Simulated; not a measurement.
# BaSi2: varying the input, part 2 of 2

Aim: change settings of a sound input for BaSi2 at random, sound and unsound, see how each run ends, and step back from each failure until it runs.

DFT PBE, scalar-relativistic, plane waves, PAW for the reference; the trials change it, as their inputs show. Earlier steps stand in the parts before.

These settings were drawn at random to show what each does; none of the numbers is a converged property of the crystal.

The input of step 2, to which the differences refer:

```yaml
crystal:
  lattice:
    - [4.0469979176, 0.0, 0.0]
    - [-2.0234989588, 3.5048030057, 0.0]
    - [0.0, 0.0, 5.33]
  atoms:
    - { symbol: Ba, position: [0.0, 0.0, 0.0] }
    - { symbol: Si, position: [0.3333333333, 0.6666666667, 0.432] }
    - { symbol: Si, position: [0.6666666667, 0.3333333333, 0.568] }
basis:
  ecutwfc: 420
kpoints:
  mp_grid: { grid: [6, 6, 4] }
hamiltonian:
  xc: pbe
scf:
  occupations: { method: gaussian, width: 0.1 }
output:
  forces: true
  stress: true
  eigenvalues: true
```

**6. Trial 4**

Input file input.yaml:

```yaml
crystal:
  lattice:
    - [4.0469979176, 0.0, 0.0]
    - [-2.0234989588, 3.5048030057, 0.0]
    - [0.0, 0.0, 5.33]
  atoms:
    - { symbol: Ba, position: [0.897, 0.362, 0.511] }
    - { symbol: Si, position: [1.2303333333, 1.0286666667, 0.943] }
    - { symbol: Si, position: [1.5636666667, 0.6953333333, 1.079] }
  symmetry: { tolerance: 0.01 }
basis:
  ecutwfc: 0
kpoints:
  mp_grid: { grid: [6, 6, 4] }
hamiltonian:
  xc: rpbe
scf:
  occupations: { method: tetrahedron }
  mixing: { algorithm: broyden, preconditioner: ldos }
  initial_density: { chi_scale: 0, normalization: atom }
  max_iter: 97
output:
  forces: true
  stress: true
  eigenvalues: true
magnetization:
  spin_polarized: true
  initial_magnetization: 3.0
  spin_locking: { lock_magnetization: hard }
```

Run with:

```bash
dft run input.yaml --threads 1 --pin off --max-ram 1331MiB --backend cpu --events-out ev --progress --plain --runs-dir out
```

Log:

```text
Error: inconsistent input (scf.mixing.preconditioner, scf.occupations.method): ldos needs the smeared local DOS at the Fermi level to build its model. With no smearing kernel (method: fixed, a smearing width below the step floor, tetrahedron integration, or explicit occupations) the LDOS field is never tabulated. Use a smearing scheme with a finite width, or preconditioner: auto
```

Run time: 0.05 s. Hardware: 1 thread, shared host; peak memory 0.05 GiB.

The program refuses the input.

**7. Trial 4, with the mixing set back**

Changes to input.yaml since step 6:

```diff
@@ -18,4 +18,2 @@
   occupations: { method: tetrahedron }
-  mixing: { algorithm: broyden, preconditioner: ldos }
-  initial_density: { chi_scale: 0, normalization: atom }
   max_iter: 97
```

Run with:

```bash
dft run input.yaml --threads 1 --pin off --max-ram 1331MiB --backend cpu --events-out ev --progress --plain --runs-dir out
```

Log:

```text
Error: invalid value for `basis.ecutwfc`: must be finite and > 0; got 0 eV
```

It took 0.41 s on 1 thread, shared host; peak memory 0.09 GiB.

The program refuses the input.

The trial was not followed further.

**8. Trial 5**

Changes to input.yaml since step 2:

```diff
@@ -9,2 +9,3 @@
     - { symbol: Si, position: [0.6666666667, 0.3333333333, 0.568] }
+total_charge: -2
 basis:
@@ -17,2 +18,4 @@
   occupations: { method: gaussian, width: 0.1 }
+  lower_state_search: true
+  max_iter: 98
 output:
```

Run with:

```bash
dft run input.yaml --threads 1 --pin off --max-ram 1331MiB --backend cpu --events-out ev --progress --plain --runs-dir out
```

Log:

```text
Error: YAML parse error: error: line 19 column 3: unknown variant `true`, expected one of off, light, standard, full
  --> <input>:19:3
   |
17 | scf:
18 |   occupations: { method: gaussian, width: 0.1 }
19 |   lower_state_search: true
   |   ^ unknown variant `true`, expected one of off, light, standard, full
20 |   max_iter: 98
21 | output:
   |
```

Run time: 0.03 s. Hardware: 1 thread, shared host; peak memory 0.05 GiB.

The program refuses the input.

**9. Trial 5, with the search for lower states set back**

Changes to input.yaml since step 8:

```diff
@@ -18,3 +18,2 @@
   occupations: { method: gaussian, width: 0.1 }
-  lower_state_search: true
   max_iter: 98
```

Run with:

```bash
dft run input.yaml --threads 1 --pin off --max-ram 1331MiB --backend cpu --events-out ev --progress --plain --runs-dir out
```

Log, shortened:

```text
[...]
SCF converged after 7 iterations
Free energy (F): -7203.121887 eV
[...]
E sigma→0 (E₀):  -7203.117397 eV
Entropy (-TS):   -0.008979 eV (-2.993 meV/atom)
Fermi energy:    9.932019 eV
[...]
--- Forces (eV/Å), atoms counted from 1 ---
  atom   1  Ba     0.00000000     0.00000000     0.00000000
  atom   2  Si     0.00000000     0.00000000     0.86029123
  atom   3  Si     0.00000000    -0.00000000    -0.86029123
[...]
--- Stress (GPa, compression-positive) ---
      -15.675081      -0.000000      -0.000000
       -0.000000     -15.675081       0.000000
       -0.000000       0.000000     -24.697687
  P = ⅓ Tr σ = -18.6826 GPa (-186.826 kbar)
--- Band table (eV; the first three rows and the last of 24) ---
  k-point 0: bands = ["-19.1814", "-4.7953", "-4.0655", "-4.0655", "-2.3440", "5.4626", "6.8621", "6.8621", "7.0422", "8.9857", "10.5420", "10.5420", "11.7733", "11.7733"]
[...]
```

Wall time 5.1 s (1 thread of an x86-64 CPU, shared host); peak memory 0.36 GiB.

The run converges in 7 SCF iterations on 24 irreducible k-points: pressure -18.68 GPa (with the neutralising background of the charged cell), largest force 0.860 eV/Å, no gap on the mesh.

**10. Trial 6**

Changes to input.yaml since step 2:

```diff
@@ -16,3 +16,5 @@
 scf:
-  occupations: { method: gaussian, width: 0.1 }
+  occupations: { method: fermi_dirac, width: 0.12 }
+  mixing: { algorithm: broyden, beta: 0.21 }
+  max_iter: 52
 output:
```

Run with:

```bash
dft run input.yaml --threads 1 --pin off --max-ram 1331MiB --backend cpu --events-out ev --progress --plain --runs-dir out
```

Log, shortened:

```text
Warning: RAYON_NUM_THREADS=1 ignored (pool sized by the plan → 1); use --threads N
[...]
Pseudopotentials: kind: paw
Pseudopotential: Ba, paw, valence charge 10, recommended cutoff 420 eV (normal), Ba.paw
Pseudopotential: Si, paw, valence charge 4, recommended cutoff 420 eV (normal), Si.paw
Functional definition: PBE
[...]
Crystal: 3 atoms, lattice volume = 75.600 Å³
Basis set: ecut = 420 eV, 1457 PW (Γ), exchange–correlation on 60×60×72 points (8 copies of the dense FFT grid, shifted against one another)
Bands: 13, of which v1, the nominal top of the filled ones, is band 9 counted from 1 (8 counted from 0)
Symmetry: 12 space group operations
Space group: P-3m1 (ITA 164), of the structure as read, at distance tolerance 4.2e-5 Å
k-points: 24 of 144
[...]
SCF iter   1: F=—  HF=-7222.298025 eV  |F-HF|=—  |Δ(HF+E_count)|=         —  Δρ=2.35e-3  dr2=4.91e-3  ethr=1.77e-3  ⟨swp⟩=6.5  Hψ=2185  notcnv=0
[...]
SCF converged after 7 iterations
Stability not checked: this state was not tested for a lower state beside it, because the mixer in use, unlike msr1, does not test its closes by its own steps (another_mixer; see scf.mixing.algorithm and scf.lower_state_search)
Free energy (F): -7222.297046 eV
[...]
E sigma→0 (E₀):  -7222.275003 eV
Entropy (-TS):   -0.044084 eV (-14.695 meV/atom)
Fermi energy:    8.807861 eV
[...]
--- Forces (eV/Å), atoms counted from 1 ---
  atom   1  Ba     0.00000000     0.00000000     0.00000000
  atom   2  Si     0.00000000    -0.00000000     0.22075271
  atom   3  Si    -0.00000000     0.00000000    -0.22075271
[...]
--- Stress (GPa, compression-positive) ---
        1.129719       0.000000      -0.000000
       -0.000000       1.129719      -0.000000
       -0.000000       0.000000       0.249076
  P = ⅓ Tr σ = 0.8362 GPa (8.362 kbar)
--- Band table (eV; the first three rows and the last of 24) ---
  k-point 0: bands = ["-18.9202", "-4.4308", "-3.7740", "-3.7740", "-2.0357", "5.8821", "7.1587", "7.1587", "7.6792", "9.2614", "10.9128", "10.9128", "12.2532"]
[...]
```

It took 4.8 s on 1 thread of an x86-64 CPU, shared host; peak memory 0.35 GiB.

The run converges in 7 SCF iterations on 24 irreducible k-points: energy 1.46 meV per atom below the reference, pressure 0.84 GPa, largest force 0.221 eV/Å, no gap on the mesh.

**11. Trial 7**

Changes to input.yaml since step 2:

```diff
@@ -15,4 +15,7 @@
   xc: pbe
+  dispersion: d4
 scf:
   occupations: { method: gaussian, width: 0.1 }
+  eigensolver: { kind: davidson }
+  max_iter: 51
 output:
```

Run with:

```bash
dft run input.yaml --threads 1 --pin off --max-ram 1331MiB --backend cpu --events-out ev --progress --plain --runs-dir out
```

Log, shortened:

```text
[...]
SCF converged after 6 iterations
Free energy (F): -7223.144916 eV
[...]
E sigma→0 (E₀):  -7223.140942 eV
Entropy (-TS):   -0.007948 eV (-2.649 meV/atom)
Fermi energy:    8.762874 eV
[...]
--- Forces (eV/Å), atoms counted from 1 ---
  atom   1  Ba     0.00000000    -0.00000000     0.00000000
  atom   2  Si     0.00000000    -0.00000000     0.20904755
  atom   3  Si    -0.00000000     0.00000000    -0.20904755
[...]
--- Stress (GPa, compression-positive) ---
       -0.721962       0.000000      -0.000000
        0.000000      -0.721962      -0.000000
       -0.000000       0.000000      -1.394051
  P = ⅓ Tr σ = -0.9460 GPa (-9.460 kbar)
--- Band table (eV; the first three rows and the last of 24) ---
  k-point 0: bands = ["-18.9215", "-4.4326", "-3.7747", "-3.7747", "-2.0355", "5.8841", "7.1591", "7.1591", "7.6802", "9.2617", "10.9124", "10.9124", "12.2536"]
[...]
```

It took 5.8 s on 1 thread of an x86-64 CPU, shared host; peak memory 0.34 GiB.

The run converges in 6 SCF iterations on 24 irreducible k-points: pressure -0.95 GPa, largest force 0.209 eV/Å, no gap on the mesh.

**12. Summary of the trials**

The summary covers parts 1 to 2.

```
trial                                                                                                                         keys drawn  first outcome                     set back  last run, energy against the reference (per atom)  its CPU time
    1                                  the structure, the k-points, the mixing, the search for lower states, the spin settings, the task      converged                         none                                                n/a         6.8 s
    2                                                                                                                    the occupations      converged                         none                                           0.67 meV         3.6 s
    3  the structure, the wavefunction cutoff, the SCF limits, the k-points, the occupations, the functional, the grid and accuracy keys      converged                         none                                                n/a         3.1 s
    4          the structure, the wavefunction cutoff, the mixing, the occupations, the spin settings, the symmetry keys, the functional        refused                   the mixing                                                n/a        0.39 s
    5                                                                                            the charge, the search for lower states        refused  the search for lower states                                                n/a         4.4 s
    6                                                                                                        the mixing, the occupations      converged                         none                                          -1.46 meV         3.7 s
    7                                                                                              the dispersion correction, the solver      converged                         none                                                n/a           5 s
```

Of the 7 drawn inputs in this table 5 converged at once. Energies (at zero smearing) are compared only where functional, U, dispersion, potentials, charge, fields and number of atoms are the reference's. These settings were drawn at random to show what each does; none of the numbers is a converged property of the crystal.
